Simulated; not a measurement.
Polymorphs of Ba₂ZnSb₂

These are results of DFT PBE, scalar-relativistic, plane waves, PAW, not measurements. All cells share a 420 eV cutoff and Γ-centred k meshes spaced at most 0.3 Å⁻¹ (0.19 for metals, 2π included).

Temperature and zero-point effects are left out. Only the structures computed here compete, so a lower one can exist. Spin–orbit coupling is left out. No run is spin-polarised.

```tsv
#	started from	space group	atoms	V (Å³/atom)	ΔE (meV/atom)	gap on mesh (eV)
1	database cell	Ibam (No. 72)	10	36.5	0	0.36
2	ThCr2Si2 type, changed	I4/mmm (No. 139)	5	62.8	283	1.46
```

The lowest structure: Space group Ibam (No. 72), orthorhombic, a = 7.261 Å, b = 14.275 Å, c = 7.038 Å. Ba has 2 Zn at 3.38 Å and 6 Sb at 3.58–3.65 Å; around Zn lie 4 Sb at 2.80 Å, 4 Ba at 3.38 Å and 2 Zn at 3.52 Å; Sb is coordinated by 2 Zn at 2.80 Å. Its energy against the elements is -0.896 eV/atom. Energies over the elements count from the lowest elemental structures computed at the same level, with no empirical corrections.

```
Ba Zn Sb
1.0
    -3.63067    7.13738    3.51910
     3.63067   -7.13738    3.51910
     3.63067    7.13738   -3.51910
Ba Zn Sb
4 2 4
Direct
  0.63599 0.70582 0.34181
  0.36401 0.29418 0.65819
  0.13599 0.79418 0.93017
  0.86401 0.20582 0.06983
  0.25000 0.75000 0.50000
  0.75000 0.25000 0.50000
  0.88899 0.70654 0.59554
  0.11101 0.29346 0.40446
  0.38899 0.79346 0.18245
  0.61101 0.20654 0.81755
```

The second: Space group I4/mmm (No. 139), tetragonal, a = 6.715 Å, c = 13.935 Å. Ba is coordinated by 4 Sb at 3.50 Å; Zn is coordinated by 2 Sb at 2.51 Å; Sb has 1 Zn at 2.51 Å.

Run times: 8 of the runs behind this needed 3.5 s to 13 min of wall time each (median 57 s), on 1 to 2 threads of various Arm Neoverse and Intel Xeon processors (where recorded). Launch command of the longest: `dft run input.yaml --threads 1 --pin off --max-ram 2560MiB --backend cpu --events-out ev --progress --plain --runs-dir out`. Some hosts were shared, and the program was a development build.
